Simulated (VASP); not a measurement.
The system is KScMo2O8.

```
Mo Sc K O
1.0
     5.88499    0.00000    0.00000
    -2.94249    5.09655    0.00000
     0.00000    0.00000    7.40487
Mo Sc K O
2 1 1 8
Direct
  0.66667 0.33333 0.75182
  0.33333 0.66667 0.24818
  0.00000 0.00000 0.00000
  0.00000 0.00000 0.50000
  0.67100 0.83550 0.17192
  0.16450 0.32900 0.17192
  0.66667 0.33333 0.51563
  0.33333 0.66667 0.48437
  0.16450 0.83550 0.17192
  0.83550 0.67100 0.82808
  0.83550 0.16450 0.82808
  0.32900 0.16450 0.82808
```

The cell comes from a database or a generator and needn't be the stable form of this composition.

Program: VASP 6.6.1. Alike in all runs: no spin polarisation; cell as given; k mesh 5 × 5 × 4.

Q: Order these runs on this cell by their pressure, lowest first.
A. level PW91+D4; potentials or basis VASP PAW PBE potentials, release 64 (Mo_sv, Sc_sv, K_sv, O); cutoff (eV) 520; smearing gaussian 0.01 eV
B. level RPBE; potentials or basis VASP PAW PBE potentials, release 64 (Mo_sv_GW, Sc_sv_GW, K_sv_GW, O_GW); cutoff (eV) 550; smearing gaussian 0.05 eV
C. level r2SCAN+D3(BJ); potentials or basis VASP PAW PBE potentials, release 64 (Mo_sv, Sc_sv, K_sv, O_s); cutoff (eV) 400; smearing gaussian 0.01 eV

A: C (-5.4 GPa), A (-3.6 GPa), B (-0.8 GPa).

Caveats: the PAW data sets were made with another functional, which shifts forces and pressure a little.

Runs at the PBE level aren't shown here.

Run times: 3 timed runs behind this (inputs of 12 atoms) took 3.8 to 11 min of wall time each, on one MPI rank of Intel Xeon Platinum 8488C (Sapphire Rapids). Of these: RPBE single point, 10 min. Launch command: `mpirun -np 1 vasp_std > vasp.out`. The hosts were shared with other jobs, which can slow a run.
